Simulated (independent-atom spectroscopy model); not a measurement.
Data sheet for AlPd₅I₂ from an independent-atom model

Density 8.406 g/cm³ (from a cell in the Crystallography Open Database); formula mass 813 g/mol; mass fractions Al 3.3 %, Pd 65.5 %, I 31.2 %.

**Ion backscattering.** Calculated for a thin film: kinematic factor at the mean atomic weight, Rutherford cross section in the laboratory frame with L'Ecuyer screening, area = atoms × cross section. Energy loss, isotope splitting and nuclear resonances are left out, resolution is ideal, and atoms about as light as the ion give no peak.

Conditions: 0.2 MeV ¹H ions, scattering angle 170°.

```
energy (keV)  assignment  relative intensity  kinematic factor  cross section (b/sr)
       172.4          Al                 1.6            0.8622                  5.50
       192.6          Pd               100.0            0.9631                  66.8
       193.8           I                52.6            0.9690                  87.9
```

**Neutron scattering length density.** Computed from tabulated neutron scattering lengths and cross sections; absorption goes as the wavelength, and magnetic scattering is left out.

Wavelength 2.5 Å.

* Scattering length density: 2.71 × 10⁻⁶ Å⁻²
* Critical q: 0.0117 Å⁻¹
* Absorption coefficient: 0.407 cm⁻¹
* Incoherent coefficient: 0.00681 cm⁻¹
* N × coherent cross section (no crystal structure): 0.190 cm⁻¹
* 1/e length, absorption and incoherent: 24.1 mm
* X-ray scattering length density at Cu Kα (rₑNΣf₁, Henke): 61.4 × 10⁻⁶ Å⁻²
